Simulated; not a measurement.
BeS:

```xyz
2
Lattice="3.4069 0.0000 0.0000 1.7454 2.9732 0.0000 1.7242 0.8758 2.8157" Properties=species:S:1:pos:R:3 pbc="T T T"
S     5.1573    2.8867    2.1118
Be    0.0000    0.0000    0.0000
```

The cell isn't the ideal one: cell strained at random at fixed volume.

```yaml
Program: an electronic-structure code
Task: relaxation of cell and atoms
Functional: RPBE
Potentials_or_basis: all-electron LAPW, scalar-relativistic
Basis_error_allowed: 0.001 eV/atom
k_mesh: 10 × 9 × 9
Occupations: tetrahedron
Spin: no spin polarisation
```

At the start: volume 14.26 Å³/atom.

Q: Where does the relaxation end?

A: Over 5 steps the energy falls by 14.0 meV/atom and the volume is 14.86 Å³/atom (+4.2 %); space group F-43m (No. 216, to 0.05 Å).

Step by step:
```
step  energy change (eV)  largest force (eV/Å)  volume (Å³)
   1              0.0000                0.1661        28.52
   2             -0.0226                0.2163        29.22
   3             -0.0272                0.0962        29.67
   4             -0.0279                0.0014        29.72
   5             -0.0279                0.0016        29.72
```

Final structure:
```yaml
crystal:
  lattice:
    - [3.47659, -0.02437, -0.00480]
    - [1.75984, 2.99842, 0.05913]
    - [1.74920, 0.93288, 2.85663]
  atoms:
    - { symbol: S, position: [0.74998, 0.75000, 0.75001] }
    - { symbol: Be, position: [0.00002, 0.00000, 0.99999] }
```

Caveat: with tetrahedron occupations forces and stress needn't match the slope of the energy.

The RPBE cell relaxation behind this (2 atoms in its input) needed 2.5 min (wall time) on one thread of Intel Xeon at 2.7 GHz, with a peak memory of 0.58 GiB. Command: `dft run input.yaml --threads 1 --pin off --max-ram 3072MiB --backend cpu --events-out ev --progress --plain --runs-dir out`. The host was shared, and the program was a development build.
